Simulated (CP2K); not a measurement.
InBi under changes of volume

One of the cells (29.752 Å³/atom); the others are scaled copies at fixed shape and fractional positions:

```xyz
4
Lattice="4.9589 0.0000 0.0000 0.0000 4.9589 0.0000 0.0000 0.0000 4.8396" Properties=species:S:1:pos:R:3 pbc="T T T"
Bi    2.4794    0.0000    2.9434
Bi    0.0000    2.4794    1.8962
In    2.4794    2.4794    0.0000
In    0.0000    0.0000    0.0000
```

| Quantity | Value |
| --- | --- |
| Program | CP2K 2026.2 |
| Functional | PBEsol |
| Potentials or basis | POTENTIAL_UZH Bi GTH-PBE-q5, In GTH-PBE-q13; TZVP-MOLOPT-PBE-GTH basis |
| Density cutoff | 6123 eV |
| k mesh | 6 × 6 × 6 |
| Occupations | fermi-dirac, width 0.05 eV |
| Spin | no spin polarisation |

```tsv
volume (Å³/atom)	energy over the lowest point (meV/atom)	pressure (GPa)	largest force (eV/Å)
27.967	25.44	4.3	0.392
28.562	12.30	2.9	0.309
29.157	?	?	?
29.752	0.09	0.5	0.163
30.347	0.00	-0.4	0.099
30.942	3.43	-1.3	0.041
31.537	9.81	-2.1	0.013
```

**Question.** What does the run at 29.157 Å³/atom give?

**Answer.** Energy over the lowest point 4.03 meV/atom; pressure 1.6 GPa; largest force 0.233 eV/Å.

Worked out: A Birch-Murnaghan fit of order 3 (a polynomial in V^(-2/3)) to the other rows has its minimum at 30.06 Å³/atom with B0 = V·E''(V) = 49 GPa and B' = 4.9 at fixed shape and positions, which overstates the stiffness. It gives 4.02 meV/atom at 29.157 Å³/atom, against the run's 4.03, and -dE/dV = 1.6 GPa, against 1.6.

Energies are extrapolated to zero smearing.

Caveats: the potentials were made for another functional, which shifts forces and pressure; the basis of atomic orbitals isn't converged, which shifts pressures, moduli and gaps.

Timing: 7 timed runs behind this (PBEsol single point; inputs of 4 atoms) took 24 to 29 s of wall time each (median 26 s), on 3 MPI ranks of Arm Neoverse V2. Launch command: `OMP_NUM_THREADS=1 mpirun -n 3 cp2k.psmp -i inbi_eos.inp -o inbi_eos.out`. The hosts were shared with other jobs, which can slow a run.
